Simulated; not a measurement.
Runs of the program on BaBrF. Symmetry: P4/nmm, No. 129, tetragonal system. The conventional cell has a = 4.508 Å, b = 4.508 Å, c = 7.441 Å, α = 90.00°, β = 90.00°, γ = 90.00°. Ba (site symmetry 4mm) has 4 F at 2.67 Å as nearest neighbours. Br (site symmetry 4mm) is surrounded by 5 Ba at 3.40 to 3.41 Å and 4 F at 3.45 Å and 4 Br at 3.89 Å. Around F (site symmetry -4m2) lie 4 Ba at 2.67 Å.

| task | level | cell | cutoff (eV) | smearing | gap on the mesh (eV) | pressure (GPa) | relaxed volume (Å³/atom) |
| --- | --- | --- | --- | --- | --- | --- | --- |
| relaxation of cell and atoms | LDA | relaxed | 420 | fermi-dirac 0.05 eV | 4.53 | 0.0 | 23.37 |
| relaxation of cell and atoms | r2SCAN | relaxed | 500 | fermi-dirac 0.05 eV | 5.41 | 0.0 | 25.49 |
| Born charges and dielectric tensor | PBE | as given | 420 | fixed | 4.86 | - | - |
| relaxation of cell and atoms | PBEsol | relaxed | 420 | fermi-dirac 0.05 eV | (b) | 0.0 | (a) |
| phonons | PBE | as given | 420 | fixed | 4.86 | - | - |

Alike in all rows: potentials or basis built-in PAW; no spin polarisation; k mesh 6 × 6 × 4.

Problem. Fill in the values left out.

Solution. (a) 24.47; (b) 4.67.

Caveats: spin-orbit coupling is left out, which moves the levels of the heavy elements; the plane-wave basis is chosen anew once the cell has moved, so the energies of steps on either side of that aren't comparable (some runs); the PAW data sets come from PBE, with cores solved anew for the run's functional, which leaves a small shift of forces and pressure (some runs).

A k mesh can miss the band edges, and the runs leave out spin-orbit coupling on Ba, Br.

Timing: 5 timed runs behind this took 43 s to 2.9 min of wall time each (median 55 s), on 2 threads of Arm Neoverse V1. For example: LDA cell relaxation (6 atoms), 43 s; PBEsol cell relaxation (6 atoms), 50 s; r2SCAN cell relaxation (6 atoms), 55 s; PBE phonon run, 2.9 min. The times give a sense of scale, and aren't a controlled comparison. The hosts were shared with other jobs. The program was a development build.
